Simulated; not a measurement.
**NbB₂**

Method: r²SCAN, scalar-relativistic; no spin polarisation; PAW, 500 eV, Γ-centred 12×12×10 mesh, 0.05 eV Gaussian smearing; PAW files: the program's generated set soft_2.

Space group P6/mmm (No. 191). a = 3.101 Å, b = 3.101 Å, c = 3.325 Å, α = 90.00°, β = 90.00°, γ = 120.00°
```tsv
atom	site	symmetry	x	y	z
Nb	1a	6/mmm	0.0000	0.0000	0.0000
B	2d	-6m2	0.3333	0.6667	0.5000
```

The chain of runs began from a cell as deposited in COD, expanded in volume.

**Question.** Which orbitals carry the states at the Fermi level, and how many states are there?

**Answer.** Within 0.1 eV of it: Nb 4d 75 %, B 2p 24 % (shares among the projected shells). The density of states at the Fermi level is about 0.98 states/eV per cell, averaged over 0.3 eV.

Density of states (tetrahedra, averaged over 0.3 eV; states/eV per cell of 3 atoms; energy in eV from the Fermi level; projections on Löwdin-orthogonalised atomic orbitals, summed over sites):

```tsv
E	total	Nb 4d	B 2p	B 2s	Nb 5s	Nb 4p
-6.70	1.34	0.28	0.92	0.05	0.03	0.03
-6.40	1.33	0.35	0.86	0.05	0.03	0.02
-6.10	1.00	0.31	0.61	0.04	0.02	0.01
-5.80	1.20	0.38	0.72	0.04	0.02	0.02
-5.50	1.40	0.48	0.83	0.03	0.02	0.03
-5.20	1.97	0.74	1.12	0.03	0.03	0.04
-4.90	2.62	1.00	1.48	0.04	0.03	0.06
-4.60	1.65	0.69	0.91	0.02	0.01	0.03
-4.30	1.82	0.83	0.92	0.02	0.01	0.04
-4.00	1.47	0.73	0.68	0.01	0.01	0.03
-3.70	0.98	0.63	0.33	0.00	0.01	0.01
-3.40	0.82	0.56	0.25	0.00	0.01	0.00
-3.10	0.68	0.48	0.19	0.00	0.00	0.00
-2.80	0.54	0.39	0.14	0.00	0.00	0.00
-2.50	0.38	0.28	0.09	0.00	0.00	0.00
-2.20	0.19	0.15	0.04	0.00	0.00	0.00
-1.90	0.12	0.10	0.02	0.00	0.00	0.00
-1.60	0.27	0.21	0.06	0.00	0.00	0.00
-1.30	0.46	0.35	0.10	0.00	0.00	0.00
-1.00	0.57	0.44	0.12	0.00	0.00	0.00
-0.70	0.64	0.49	0.13	0.00	0.00	0.00
-0.40	0.70	0.54	0.15	0.00	0.00	0.00
-0.10	0.90	0.66	0.21	0.01	0.00	0.00
0.20	1.14	0.83	0.26	0.02	0.00	0.00
0.50	1.33	0.93	0.31	0.06	0.01	0.00
0.80	1.27	0.91	0.28	0.05	0.01	0.00
1.10	1.35	0.98	0.28	0.04	0.01	0.00
1.40	1.36	1.00	0.27	0.05	0.01	0.00
1.70	1.38	1.02	0.26	0.05	0.01	0.00
2.00	1.59	1.20	0.29	0.06	0.01	0.00
2.30	1.67	1.24	0.33	0.06	0.01	0.00
2.60	2.21	1.62	0.44	0.09	0.01	0.00
2.90	2.04	1.48	0.41	0.11	0.01	0.00
3.20	1.38	0.91	0.31	0.11	0.01	0.00
3.50	1.19	0.70	0.30	0.14	0.01	0.00
3.80	1.14	0.61	0.29	0.18	0.02	0.00
4.10	0.80	0.41	0.23	0.11	0.03	0.00
```

The calculation's cell holds 19 valence electrons, an odd number. Without magnetic order each band takes two, so one stays part-filled and the crystal must be a metal. (Only strong correlation, outside this picture, could make a Mott insulator of it.)

Spin polarisation wasn't tried.

The r2SCAN single point behind this (3 atoms in its input) took 9.2 s of wall time on 4 threads of Arm Neoverse V2, with a peak memory of 0.43 GiB. Launch command: `dft run input.yaml --threads 4 --pin off --max-ram 7168MiB --backend cpu --events-out ev --progress --plain --runs-dir out`. The host was shared with other jobs. The program was a development build.
